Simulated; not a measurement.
# In2S3: one candidate structure, part 3 of 3

Where does In2S3 go from the start given, structure reported for this formula (R-3c, No. 167)?

DFT PBE, scalar-relativistic, plane waves, PAW. Earlier steps stand in the parts before.

## Step 4: Full relaxation

Input file input.yaml:

```yaml
crystal:
  lattice:
    - [3.3263343359, 1.9204600242, 5.9868176722]
    - [-3.3263343359, 1.9204600242, 5.9868176722]
    - [0.0, -3.8409200485, 5.9868176722]
  atoms:
    - { symbol: In, position: [0.3547132654, 0.3547132654, 0.3547132654] }
    - { symbol: In, position: [0.1452867346, 0.1452867346, 0.1452867346] }
    - { symbol: In, position: [0.6452867346, 0.6452867346, 0.6452867346] }
    - { symbol: In, position: [0.8547132654, 0.8547132654, 0.8547132654] }
    - { symbol: S, position: [0.5485584796, 0.9514415204, 0.25] }
    - { symbol: S, position: [0.25, 0.5485584796, 0.9514415204] }
    - { symbol: S, position: [0.9514415204, 0.25, 0.5485584796] }
    - { symbol: S, position: [0.4514415204, 0.0485584796, 0.75] }
    - { symbol: S, position: [0.75, 0.4514415204, 0.0485584796] }
    - { symbol: S, position: [0.0485584796, 0.75, 0.4514415204] }
basis:
  ecutwfc: 420
kpoints:
  mp_grid: { grid: [6, 6, 6] }
hamiltonian:
  xc: pbe
scf:
  occupations: { method: gaussian, width: 0.02 }
output:
  forces: true
  stress: true
  eigenvalues: true
relax:
  adjacent_minimum: "off"
  f_tol: 0.01
  max_steps: 80
  cell: { stress_tol: 0.05 }
```

Command:

```
dft run input.yaml --threads 1 --pin off --max-ram 2560MiB --backend cpu --events-out ev --progress --plain --runs-dir out
```

Log:

```text
Warning: RAYON_NUM_THREADS=1 ignored (pool sized by the plan → 1); use --threads N
Engine: dft, x86_64-unknown-linux-gnu
Pseudopotentials: kind: paw
Pseudopotential: In, paw, valence charge 13, recommended cutoff 420 eV (normal), In.paw
Pseudopotential: S, paw, valence charge 6, recommended cutoff 420 eV (normal), S.paw
Functional definition: PBE
  parameter kappa = 0.804
  parameter beta = 0.06672455060314922
  exchange = pbe_x(kappa = kappa, mu = beta*pi^2/3)
  correlation = pbe_c(beta = beta)
Crystal: 10 atoms, lattice volume = 229.466 Å³
Basis set: ecut = 420 eV, 4461 PW (Γ), exchange–correlation on 96×96×96 points (8 copies of the dense FFT grid, shifted against one another)
Bands: 54, of which v1, the nominal top of the filled ones, is band 44 counted from 1 (43 counted from 0)
Symmetry: 12 space group operations
Space group: R-3c (ITA 167), of the structure as read, at distance tolerance 6.1e-5 Å
k-points: 32 of 216
Non-local potential: In, projectors of the file, l = 0: 2, l = 1: 2, l = 2: 2, l = 3: 2
Non-local potential: S, projectors of the file, l = 0: 2, l = 1: 2, l = 2: 2
PAW form: soft (Blöchl's): semilocal exchange-correlation on the pseudo side does not see the compensation charge
PAW one-centre angular grid: In, 590 points (default); XC on 64 Gauss nodes
PAW one-centre angular grid: S, 110 points (default); XC on 64 Gauss nodes
Initial density: superposition of atomic densities (neutral atoms: chi_scale 0, normalization atom), corrected by the library's trained network
Initial wavefunctions: pseudopotential atomic-orbital guess
Functional: x = pbe(κ = 0.804, μ = 0.2195149727645171), c = pbe(β = 0.06672455060314922)
SCF iter   1: F=—  HF=-27809.056553 eV  |F-HF|=—  |Δ(HF+E_count)|=         —  Δρ=1.14e-3  dr2=1.96e-3  ethr=1.77e-3  ⟨swp⟩=7.7  Hψ=7613  notcnv=0  defer=3
preconditioner: auto → Resta (q_TF=auto, 2.326 Å⁻¹)  ε∞=4.0  [insulator: Δε(μ)=0.243 eV  Ē_g=13.179 eV  σ=0.020 eV  W_gap=1.00  n_scr=58 (ndim 8)  ℏωp=23.0 eV  f_vac=0.021  D(μ)=0.00/eV (n_scr^D=0)  ε∞_Penn≈4.0]
SCF iter   2: F=—  HF=-27809.052184 eV  |F-HF|=—  |Δ(HF+E_count)|=   4.37e-3  Δρ=6.19e-4  dr2=5.28e-4  ethr=2.23e-6  ⟨swp⟩=2.0  Hψ=3498  notcnv=0  defer=134
SCF iter   3: F=—  HF=-27809.052558 eV  |F-HF|=—  |Δ(HF+E_count)|=   3.74e-4  Δρ=2.60e-4  dr2=1.03e-4  ethr=6.00e-7  ⟨swp⟩=2.5  Hψ=2880  notcnv=0  defer=134
SCF iter   4: F=—  HF=-27809.052695 eV  |F-HF|=—  |Δ(HF+E_count)|=   1.37e-4  Δρ=7.12e-5  dr2=1.01e-5  ethr=1.17e-7  ⟨swp⟩=2.0  Hψ=2321  notcnv=0  defer=134
SCF iter   5: F=—  HF=-27809.052576 eV  |F-HF|=—  |Δ(HF+E_count)|=   1.19e-4  Δρ=1.32e-5  dr2=6.16e-7  ethr=1.15e-8  ⟨swp⟩=2.0  Hψ=2881  notcnv=0  defer=134
SCF iter   6: F=—  HF=-27809.052577 eV  |F-HF|=—  |Δ(HF+E_count)|=   9.76e-7  Δρ=7.97e-6  dr2=1.32e-7  ethr=1.14e-10  ⟨swp⟩=10.7  Hψ=8167  notcnv=0
SCF iter   7: F=-27809.052577 eV  HF=-27809.052577 eV  |F-HF|=3.97e-9  |Δ(HF+E_count)|=   5.42e-8  Δρ=2.56e-6  dr2=1.04e-8  ethr=1.14e-10  ⟨swp⟩=4.9  Hψ=6143  notcnv=0
SCF 1 converged in 7 iterations: F = -27809.052577 eV  dr2 = 1.04e-8
relax step   1: F+E_penalty+E_count = -27809.05257716 eV  Δ(F+E_penalty+E_count) = +0.000e0 eV  max|allowed force component| = 2.579e-2 eV/Å  Δτ_max = 0.0000 Å  P = -0.019 GPa  Ω = 229.466 Å³  (7 SCF iters, dr2 threshold 1.00e-7 eV, accepted)
Crystal: 10 atoms, lattice volume = 229.077 Å³
Basis set: ecut = 420 eV, 4459 PW (Γ), exchange–correlation on 96×96×96 points (8 copies of the dense FFT grid, shifted against one another)
Initial density: handed on by an earlier stage of this run
Initial wavefunctions: those handed on with the density
iter 1 solved again at ethr=1.09e-6 eV; its pass at ethr=3.10e-3 eV (dr2=9.58e-4 eV) is discarded
SCF iter   1: F=—  HF=-27809.053888 eV  |F-HF|=—  |Δ(HF+E_count)|=         —  Δρ=8.74e-4  dr2=9.66e-4  ethr=1.09e-6  ⟨swp⟩=3.5  Hψ=9060  notcnv=0
preconditioner: auto → Resta (q_TF=auto, 2.326 Å⁻¹)  ε∞=4.1  [insulator: Δε(μ)=0.257 eV  Ē_g=13.178 eV  σ=0.020 eV  W_gap=1.00  n_scr=58 (ndim 8)  ℏωp=23.0 eV  f_vac=0.022  D(μ)=0.00/eV (n_scr^D=0)  ε∞_Penn≈4.1]
SCF iter   2: F=—  HF=-27809.053655 eV  |F-HF|=—  |Δ(HF+E_count)|=   2.33e-4  Δρ=4.04e-4  dr2=2.55e-4  ethr=1.09e-6  ⟨swp⟩=2.2  Hψ=2197  notcnv=0
SCF iter   3: F=—  HF=-27809.053616 eV  |F-HF|=—  |Δ(HF+E_count)|=   3.83e-5  Δρ=8.08e-5  dr2=1.73e-5  ethr=2.89e-7  ⟨swp⟩=2.0  Hψ=2931  notcnv=0
SCF iter   4: F=—  HF=-27809.053493 eV  |F-HF|=—  |Δ(HF+E_count)|=   1.24e-4  Δρ=1.74e-5  dr2=8.75e-7  ethr=1.97e-8  ⟨swp⟩=3.0  Hψ=3261  notcnv=0
SCF iter   5: F=-27809.053494 eV  HF=-27809.053494 eV  |F-HF|=8.28e-8  |Δ(HF+E_count)|=   8.62e-7  Δρ=4.45e-6  dr2=7.02e-8  ethr=2.11e-10  ⟨swp⟩=6.9  Hψ=7273  notcnv=0
SCF 2 converged in 5 iterations: F = -27809.053494 eV  dr2 = 7.02e-8
relax step   2: F+E_penalty+E_count = -27809.05349377 eV  Δ(F+E_penalty+E_count) = -9.166e-4 eV  max|allowed force component| = 2.606e-2 eV/Å  Δτ_max = 0.0094 Å  P = +0.058 GPa  Ω = 229.077 Å³  energy of the carried Pulay correction = +8.527e-5 eV  (5 SCF iters, dr2 threshold 1.86e-7 eV, accepted)
Crystal: 10 atoms, lattice volume = 229.309 Å³
iter 1 solved again at ethr=1.66e-7 eV; its pass at ethr=3.10e-3 eV (dr2=1.46e-4 eV) is discarded
SCF iter   1: F=—  HF=-27809.054117 eV  |F-HF|=—  |Δ(HF+E_count)|=         —  Δρ=3.26e-4  dr2=1.33e-4  ethr=1.66e-7  ⟨swp⟩=3.4  Hψ=8231  notcnv=0
preconditioner: auto → Resta (q_TF=auto, 2.326 Å⁻¹)  ε∞=4.0  [insulator: Δε(μ)=0.254 eV  Ē_g=13.175 eV  σ=0.020 eV  W_gap=1.00  n_scr=58 (ndim 8)  ℏωp=23.0 eV  f_vac=0.023  D(μ)=0.00/eV (n_scr^D=0)  ε∞_Penn≈4.0]
SCF iter   2: F=—  HF=-27809.054088 eV  |F-HF|=—  |Δ(HF+E_count)|=   2.88e-5  Δρ=1.55e-4  dr2=3.69e-5  ethr=1.51e-7  ⟨swp⟩=2.2  Hψ=2239  notcnv=0
SCF iter   3: F=—  HF=-27809.053955 eV  |F-HF|=—  |Δ(HF+E_count)|=   1.33e-4  Δρ=2.89e-5  dr2=1.91e-6  ethr=4.19e-8  ⟨swp⟩=2.0  Hψ=2924  notcnv=0
SCF iter   4: F=—  HF=-27809.053955 eV  |F-HF|=—  |Δ(HF+E_count)|=   1.03e-7  Δρ=6.50e-6  dr2=1.28e-7  ethr=2.17e-9  ⟨swp⟩=2.3  Hψ=3150  notcnv=0
SCF iter   5: F=-27809.053956 eV  HF=-27809.053956 eV  |F-HF|=1.18e-8  |Δ(HF+E_count)|=   1.05e-7  Δρ=1.49e-6  dr2=8.47e-9  ethr=1.13e-10  ⟨swp⟩=5.5  Hψ=6051  notcnv=0
SCF 3 converged in 5 iterations: F = -27809.053956 eV  dr2 = 8.47e-9
relax step   3: F+E_penalty+E_count = -27809.05395554 eV  Δ(F+E_penalty+E_count) = -4.618e-4 eV  max|allowed force component| = 3.721e-3 eV/Å  Δτ_max = 0.0038 Å  P = -0.002 GPa  Ω = 229.309 Å³  energy of the carried Pulay correction = +3.449e-5 eV  (5 SCF iters, dr2 threshold 9.99e-8 eV, accepted)
Initial wavefunctions: pseudopotential atomic-orbital guess (no wavefunctions were taken with the density)
iter 1 solved again at ethr=2.05e-7 eV; its pass at ethr=3.10e-3 eV (dr2=1.80e-4 eV) is discarded
SCF iter   1: F=—  HF=-27809.054052 eV  |F-HF|=—  |Δ(HF+E_count)|=         —  Δρ=5.78e-6  dr2=1.71e-8  ethr=2.05e-7  ⟨swp⟩=3.2  Hψ=12889  notcnv=0
eigensolver tolerance schedule: the retry pair's looser diagonalisation over-reported the residual by 10510.07 of it (diagonalisation noise at 2.27 of the residual, at the tolerance the schedule requests for it); recorded, not acted on — ethr = c·dr2/N_el stays at c = 1.0e-1
preconditioner: auto → Resta (q_TF=auto, 2.326 Å⁻¹)  ε∞=4.0  [insulator: Δε(μ)=0.253 eV  Ē_g=13.175 eV  σ=0.020 eV  W_gap=1.00  n_scr=58 (ndim 8)  ℏωp=23.0 eV  f_vac=0.023  D(μ)=0.00/eV (n_scr^D=0)  ε∞_Penn≈4.0]
SCF iter   2: F=—  HF=-27809.053912 eV  |F-HF|=—  |Δ(HF+E_count)|=   1.40e-4  Δρ=3.05e-6  dr2=6.66e-9  ethr=1.95e-11  ⟨swp⟩=2.1  Hψ=3154  notcnv=0
SCF iter   3: F=—  HF=-27809.053912 eV  |F-HF|=—  |Δ(HF+E_count)|=   9.51e-8  Δρ=6.37e-7  dr2=1.04e-9  ethr=7.57e-12  ⟨swp⟩=2.0  Hψ=2931  notcnv=0
SCF iter   4: F=—  HF=-27809.053912 eV  |F-HF|=—  |Δ(HF+E_count)|=  4.84e-10  Δρ=3.29e-7  dr2=2.58e-10  ethr=1.19e-12  ⟨swp⟩=3.0  Hψ=3546  notcnv=0
SCF iter   5: F=-27809.053912 eV  HF=-27809.053912 eV  |F-HF|=2.55e-11  |Δ(HF+E_count)|=  7.64e-10  Δρ=8.50e-8  dr2=1.46e-11  ethr=1.00e-12  ⟨swp⟩=4.8  Hψ=6236  notcnv=0
SCF 4 converged in 5 iterations: F = -27809.053912 eV  dr2 = 1.46e-11
relax step   4: F+E_penalty+E_count = -27809.05391217 eV  Δ(F+E_penalty+E_count) = +4.337e-5 eV  max|allowed force component| = 3.741e-3 eV/Å  Δτ_max = 0.0000 Å  P = -0.002 GPa  Ω = 229.309 Å³  stress off target by 1.22e-2 GPa  SCF on the basis re-selected at this cell (its energy is not comparable with the rows above)  (5 SCF iters)
basis re-selected at this cell: Δ(F+E_penalty+E_count) = +4.337e-5 eV, ΔP = +0.000 GPa vs the last step (what re-selecting the basis moved, of the pressure what is left beyond the Pulay correction that the steps carried, after the strain that the cell walked since its last selection, with what the two solves' SCF thresholds leave and, on support functions, any second-order correction that the steps lacked; it is no measure of the basis error at this ecutwfc). This SCF's stress stands 1.22e-2 GPa from its target on what of the cell is left free (relax.cell.stress_tol is 5.00e-2 GPa) and its largest allowed force component is 3.74e-3 eV/Å (relax.f_tol is 1.00e-2 eV/Å): within both
SCF converged after 5 iterations
Free energy (F): -27809.053912 eV
Harris-Foulkes:  -27809.053912 eV  (|F-HF|=2.55e-11)
Internal energy: -27809.053912 eV  (E = F + TS)
E sigma→0 (E₀):  -27809.053912 eV
Fermi energy:    6.587134 eV
--- Per-component energies (eV) ---
  E_band       = -200.106939
  E_kinetic    = 1611.392293
  E_local      = -5888.659433  (includes V_loc(G=0)·N_el)
  E_nonlocal   = 1647.195543
  E_hartree    = 2303.417287
  E_xc         = -1438.224942
  E_vxc        = -915.278262  (∫ρ·V_xc dr)
  E_paw        = -20233.751073  (= ΣΔE_a)
  E_vpaw       = -1261.591994  (= ΣTr[D̂ρ^β])
  E_aug_tail   = 0.000113  (compensation charges beyond the density's cutoff)
  E_ewald      = -5810.423701
  E_smearing   = -0.000000  (= −TS)
  E_closure    = 0.000000  (closes the sum)
  Σ components = -27809.053912   (vs F -27809.053912, Δ=0.00e0)
--- Forces (eV/Å), atoms counted from 1 ---
  atom   1  In    -0.00000000    -0.00000000     0.00374069
  atom   2  In    -0.00000000     0.00000000    -0.00374069
  atom   3  In     0.00000000     0.00000000    -0.00374069
  atom   4  In     0.00000000    -0.00000000     0.00374069
  atom   5  S     -0.00113760     0.00000000     0.00000000
  atom   6  S      0.00056880    -0.00098519    -0.00000000
  atom   7  S      0.00056880     0.00098519     0.00000000
  atom   8  S      0.00113760     0.00000000    -0.00000000
  atom   9  S     -0.00056880     0.00098519     0.00000000
  atom  10  S     -0.00056880    -0.00098519    -0.00000000
  max |Σ_I F_I| component: 5.85e-18 eV/Å
--- Stress (GPa, compression-positive) ---
       -0.009502       0.000000      -0.000000
        0.000000      -0.009502      -0.000000
       -0.000000      -0.000000       0.012192
  P = ⅓ Tr σ = -0.0023 GPa (-0.023 kbar)
--- Band table (eV; the first three rows and the last of 32) ---
  k-point 0: bands = ["-7.6031", "-7.6031", "-7.3997", "-7.3997", "-7.2717", "-7.2717", "-7.2603", "-7.2448", "-7.2448", "-7.2078", "-7.1524", "-7.1524", "-7.1485", "-7.1479", "-7.1479", "-7.1437", "-7.1437", "-7.1156", "-7.1156", "-7.1084", "-6.4774", "-4.9375", "-4.6741", "-4.6741", "-4.0600", "-4.0600", "0.1952", "0.5538", "2.1773", "2.3956", "2.3956", "2.9810", "3.5832", "3.5832", "3.9409", "5.5360", "5.5360", "5.8752", "5.9056", "5.9056", "6.1780", "6.1780", "6.2550", "6.2550", "6.7123", "8.7681", "9.3256", "11.2593", "11.3942", "11.3942", "11.5943", "11.5943", "12.3728", "12.9692"]
  k-point 1: bands = ["-7.6016", "-7.5889", "-7.4102", "-7.3911", "-7.3383", "-7.2694", "-7.2444", "-7.2399", "-7.2231", "-7.2069", "-7.1608", "-7.1576", "-7.1535", "-7.1533", "-7.1456", "-7.1356", "-7.1322", "-7.1203", "-7.1147", "-7.1108", "-6.3821", "-4.9377", "-4.7397", "-4.6760", "-4.1549", "-4.0903", "0.3257", "0.6550", "1.6337", "2.6511", "2.7966", "3.1782", "3.5292", "3.9545", "4.2904", "4.6197", "5.4069", "5.4088", "5.7560", "5.8575", "5.9067", "6.0198", "6.2935", "6.3577", "7.7017", "8.7352", "9.5850", "10.6631", "11.1912", "11.2468", "11.9288", "11.9788", "12.4776", "12.9084"]
  k-point 2: bands = ["-7.5810", "-7.5502", "-7.4452", "-7.4388", "-7.3539", "-7.2777", "-7.2413", "-7.2358", "-7.2061", "-7.2039", "-7.1678", "-7.1662", "-7.1583", "-7.1582", "-7.1426", "-7.1293", "-7.1278", "-7.1234", "-7.1116", "-7.1109", "-6.1060", "-5.2372", "-4.6486", "-4.6272", "-4.3488", "-4.1996", "0.6134", "1.0319", "1.1813", "2.6168", "3.2116", "3.5144", "3.7786", "4.0840", "4.5608", "4.6720", "4.7261", "5.0393", "5.5593", "5.5832", "5.7375", "5.7711", "6.2602", "6.3778", "8.6199", "8.7391", "9.2236", "10.0407", "11.3576", "11.4811", "12.0755", "12.1319", "12.4660", "12.7846"]
  k-point 31: bands = ["-7.5163", "-7.5163", "-7.5163", "-7.5163", "-7.2476", "-7.2476", "-7.2476", "-7.2476", "-7.2194", "-7.2194", "-7.1619", "-7.1619", "-7.1554", "-7.1554", "-7.1554", "-7.1554", "-7.1220", "-7.1220", "-7.1220", "-7.1220", "-5.8120", "-5.8120", "-4.3917", "-4.3917", "-4.3917", "-4.3917", "0.9059", "0.9059", "2.2845", "2.2845", "3.3470", "3.3470", "3.3470", "3.3470", "4.3374", "4.3374", "5.0997", "5.0997", "5.0997", "5.0997", "6.1797", "6.1797", "6.1797", "6.1797", "8.5571", "8.5571", "9.8162", "9.8162", "11.6554", "11.6554", "12.6979", "12.6979", "12.6979", "12.6979"]
--- Relaxed structure (3 steps of the walk, 3 accepted, 1 SCFs on fresh bases) ---
  F+E_penalty+E_count = -27809.05391217 eV   max|allowed force component| = 3.741e-3 eV/Å   (the final SCF, on the basis selected at the relaxed cell)
  cell:  # Å, volume = 229.3085 Å³
    - [3.3321444640620026, 1.9238145032883212, 5.961862268794036]
    - [-3.3321444640620026, 1.9238145032883212, 5.961862268794036]
    - [6.603979271667013e-35, -3.8476290066264336, 5.961862268777969]
  atoms:
    - { symbol: In, position: [0.3550492748622108, 0.3550492748622108, 0.35504927486221083] }
    - { symbol: In, position: [0.1449507251377891, 0.1449507251377891, 0.14495072513778912] }
    - { symbol: In, position: [0.644950725137789, 0.644950725137789, 0.644950725137789] }
    - { symbol: In, position: [0.8550492748622108, 0.8550492748622108, 0.8550492748622109] }
    - { symbol: S, position: [0.5479692207305904, 0.9520307792694093, 0.2499999999999999] }
    - { symbol: S, position: [0.2499999999999999, 0.5479692207305904, 0.9520307792694093] }
    - { symbol: S, position: [0.9520307792694095, 0.25, 0.5479692207305906] }
    - { symbol: S, position: [0.45203077926940943, 0.04796922073059057, 0.7499999999999999] }
    - { symbol: S, position: [0.7499999999999999, 0.4520307792694094, 0.04796922073059062] }
    - { symbol: S, position: [0.0479692207305904, 0.7499999999999999, 0.4520307792694094] }
```

It took 2 min on 1 thread of Intel Xeon Platinum 8488C (Sapphire Rapids), shared host; peak memory 0.69 GiB.

Step by step:

| step | energy from step 1 (eV/cell) | largest force component (eV/Å) | pressure (GPa) | volume (Å³) |
| --- | --- | --- | --- | --- |
| 1 | 0.0000 | 0.0258 | -0.02 | 229.47 |
| 2 | -0.0009 | 0.0261 | 0.06 | 229.08 |
| 3 | -0.0014 | 0.0037 | 0.00 | 229.31 |
| 4 | -0.0013 | 0.0037 | 0.00 | 229.31 |

Step 1 is the start. Step 4 repeats the geometry before it on a plane-wave basis chosen anew for that cell, so its energy need not be comparable with the rows above.

Lengths and angles in the start's conventional setting:

|  | before | after | change |
| --- | --- | --- | --- |
| a (Å) | 6.653 | 6.664 | +0.2 % |
| b (Å) | 6.653 | 6.664 | +0.2 % |
| c (Å) | 17.960 | 17.886 | -0.4 % |
| volume (Å³/atom) | 22.95 | 22.93 | -0.1 % |
| shortest distance (Å) | 2.593 | 2.594 | 0.0 % |
| space group (0.01 Å) | R-3c | R-3c | same |

Forces and stress were held to the start's 12 operations: a distortion of lower symmetry was not tested.

## Step 5: Results

This closing draws on all 3 parts. Changes of volume or cell count from the first structure of part 1.

Formation energies count from the elements, computed with the same settings in runs not shown here.

| quantity | value |
| --- | --- |
| cell (conventional) | a = 6.664 Å, b = 6.664 Å, c = 17.886 Å, α = 90.00°, β = 90.00°, γ = 120.00° |
| space group | R-3c (No. 167) |
| volume | 22.93 Å³/atom |
| gap on the mesh | 0.25 eV |
| formation energy from the elements | -0.532 eV/atom |

In words: The space group stayed R-3c, and from the first guess the volume went from 21.83 to 22.93 Å³/atom. With -0.53 eV/atom it lies under the elements, which doesn't yet make it stable against other compounds of them.

These are semilocal Kohn-Sham gaps, which aren't the measured quantity. Such gaps usually fall short of the measured ones.
